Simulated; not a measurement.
# HfGeS: straining the crystal, biaxial strain in the a-b plane

An exercise on one series of results from a longer session: the logs are not shown, and one member is left open.

Program: an electronic-structure code. Level of theory: DFT PBEsol, scalar-relativistic, plane waves, PAW. These are calculated values, not measurements.

2 further runs of the same task are left out: 2 set aside as unsound or not needed.

### The starting structure

The structure is tetragonal, space group P4/nmm (No. 129). The conventional cell has a = 3.585 Å, b = 3.585 Å, c = 7.899 Å, α = 90.00°, β = 90.00°, γ = 90.00°. Hf (site symmetry 4mm) is surrounded by 5 S at 2.67 to 2.71 Å and 4 Ge at 2.82 Å. Around Ge (site symmetry -4m2) lie 4 Ge at 2.53 Å and 4 Hf at 2.82 Å. S (site symmetry 4mm) is surrounded by 5 Hf at 2.67 to 2.71 Å.

Structure file:

```cif
data_structure
_symmetry_space_group_name_H-M 'P4/nmm:1'
_symmetry_Int_Tables_number 129
_cell_length_a 3.5848
_cell_length_b 3.5848
_cell_length_c 7.8989
_cell_angle_alpha 90.000
_cell_angle_beta 90.000
_cell_angle_gamma 90.000
_cell_volume 101.51
loop_
_atom_site_label
_atom_site_type_symbol
_atom_site_symmetry_multiplicity
_atom_site_Wyckoff_symbol
_atom_site_fract_x
_atom_site_fract_y
_atom_site_fract_z
_atom_site_occupancy
Hf1 Hf 2 c 0.00000 0.50000 0.27544 1
Ge1 Ge 2 a 0.00000 0.00000 0.00000 1
S1 S 2 c 0.00000 0.50000 0.61884 1
```

It is the result of an earlier relaxation at this level (volume 16.92 Å³/atom; gap on the mesh: none (metal)).

The unstrained cell comes from an earlier run at this level (6 atoms, E(σ→0) -41479.8098 eV, gap none (metal)).

The first run:

The input, input.yaml:

```yaml
crystal:
  lattice:
    - [3.5489601636, 0.0, 0.0]
    - [0.0, 3.5489601636, 0.0]
    - [0.0, 0.0, 7.9462460435]
  atoms:
    - { symbol: Hf, position: [0.0, 0.5, 0.2754421322] }
    - { symbol: Hf, position: [0.5, 0.0, 0.7245578678] }
    - { symbol: Ge, position: [0.0, 0.0, 0.0] }
    - { symbol: Ge, position: [0.5, 0.5, 0.0] }
    - { symbol: S, position: [0.0, 0.5, 0.6188444676] }
    - { symbol: S, position: [0.5, 0.0, 0.3811555324] }
basis:
  ecutwfc: 420
kpoints:
  mp_grid: { grid: [10, 10, 6] }
hamiltonian:
  xc: pbesol
scf:
  occupations: { method: gaussian, width: 0.1 }
output:
  forces: true
  stress: true
  eigenvalues: true
relax:
  adjacent_minimum: "off"
  f_tol: 0.008
  max_steps: 40
  cell: { stress_tol: 0.015, fix: [a, b, gamma] }
```

Launch:

```console
$ dft run input.yaml --threads 1 --pin off --max-ram 2560MiB --backend cpu --events-out ev --progress --plain --runs-dir out
```

Steps of the session up to this table: Strain -1.0 %; The cell strained by +1.0 %; At -2.0 %; The cell strained by +2.0 %; Strain -3.0 %; At +3.0 %.

One of the session's tables, all rows but one given; the rest of the session is left out.

Lengths are those of the vectors of the cell that was run; stresses in GPa:

| strain (%) | ΔE (meV/atom) | a (Å) | b (Å) | c (Å) |
| --- | --- | --- | --- | --- |
| -3.0 | 29.1 | 3.477 | 3.477 | 8.057 |
| -2.0 | 12.6 | 3.513 | 3.513 | 7.998 |
| -1.0 | 3.1 | 3.549 | 3.549 | 7.946 |
| +0.0 | 0.0 | 3.585 | 3.585 | 7.899 |
| +1.0 | ? | ? | ? | ? |
| +2.0 | 11.6 | 3.657 | 3.657 | 7.816 |
| +3.0 | 25.2 | 3.692 | 3.692 | 7.778 |

**Question.** Estimate the row for strain (%) = +1.0.

Worked estimate for «ΔE (meV/atom)». A straight line through the neighbours (0.0, 0.0) and (2.0, 11.6) gives 0.0 + (11.6 − 0.0) × (1.0 − 0.0) / (2.0 − 0.0) = 5.8; a parabola fitted to 4 rows on both sides gives 3.0.

As computed: ΔE (meV/atom): 3.0; a (Å): 3.621; b (Å): 3.621; c (Å): 7.857. In «ΔE (meV/atom)» the line misses by +2.8 and the parabola by 0.0.

ΔE is over the unstrained cell. Stress in GPa, positive in compression, on the Cartesian axes of the input. 

Wall time of the runs with 6 atoms in the input: PBEsol single point, 29 s; PBEsol cell relaxation (7 runs), 77 s to 4.5 min each. They ran on one thread of Arm Neoverse V1 or Intel Xeon Platinum 8488C (Sapphire Rapids). Each time covers all that its run computed. The hosts were shared with other jobs. The program was a development build.
